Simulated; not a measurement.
# AlB3H12: ¹¹B NMR of the central transition

Cell: a computed structure from the Materials Project (it need not be an observed phase), atoms as given.

Space group Pna2_1 (No. 33); a = 17.9970, b = 6.0941, c = 6.3358 Å.

```
site  Wyckoff  site symmetry       x       y       z
  Al       4a              1  0.1328  0.6484  0.2142
  B5       4a              1  0.5915  0.9833  0.5038
  B6       4a              1  0.7185  0.0134  0.0404
 B11       4a              1  0.9107  0.0614  0.5736
 H17       4a              1  0.8674  0.3153  0.9901
 H18       4a              1  0.6042  0.5479  0.8903
 H19       4a              1  0.9170  0.5713  0.8247
 H20       4a              1  0.3493  0.9887  0.4888
 H21       4a              1  0.7338  0.2020  0.0667
 H23       4a              1  0.2280  0.5792  0.2172
 H26       4a              1  0.9462  0.9223  0.6593
 H28       4a              1  0.1251  0.3861  0.6068
 H29       4a              1  0.9681  0.4195  0.0590
 H31       4a              1  0.7493  0.4056  0.4123
 H42       4a              1  0.4473  0.2632  0.6000
 H57       4a              1  0.6501  0.5712  0.1744
```

One atom of each set is listed.

The numbers come from a DFT calculation (PBE, plane waves and PAW, scalar-relativistic, 420 eV cutoff, Γ-centred 2×5×5 k-points, Fermi–Dirac smearing 0.02 eV).

¹¹B has I = 3/2 and Q = 40.59 mb (Pyykkö 2018); at 21.1 T its Larmor frequency is ν₀ = 288.3 MHz. Only the quadrupole interaction is simulated: positions count from each site's isotropic chemical shift, and J coupling is left out, as are shift anisotropy and dipolar coupling, which fast spinning averages.

Q: Give C_Q, η, the quadrupolar product P_Q = |C_Q|(1 + η²/3)^½, the second-order isotropic shift and the breadth of the pattern (fast magic-angle spinning) for each B site.

A: 

```tsv
site	first shell	C_Q (MHz)	η	P_Q (MHz)	δ_QIS (ppm)	breadth (kHz)
B5	4 H at 1.19–1.27 Å, 1 Al at 2.14 Å	-1.75	0.49	1.82	-0.993	0.665
B6	4 H at 1.19–1.27 Å, 1 Al at 2.14 Å	-1.74	0.47	1.80	-0.978	0.654
B11	4 H at 1.19–1.27 Å, 1 Al at 2.13 Å	-1.80	0.49	1.88	-1.06	0.708
```

δ_QIS = −(ν_Q²/30ν₀²)[I(I+1) − 3/4](1 + η²/3) × 10⁶ ppm with ν_Q = 3|C_Q|/[2I(2I−1)]; it falls as 1/B₀² in ppm, and the breadth as 1/B₀ in kHz.

Cost: the run behind this (64 atoms in its input) took 5.1 min on one thread of Arm Neoverse V1. Launch command: `dft run input.yaml --threads 1 --pin off --max-ram 2560MiB --backend cpu --events-out ev --progress --plain --runs-dir out`. The host was shared with other jobs. The program was a development build.
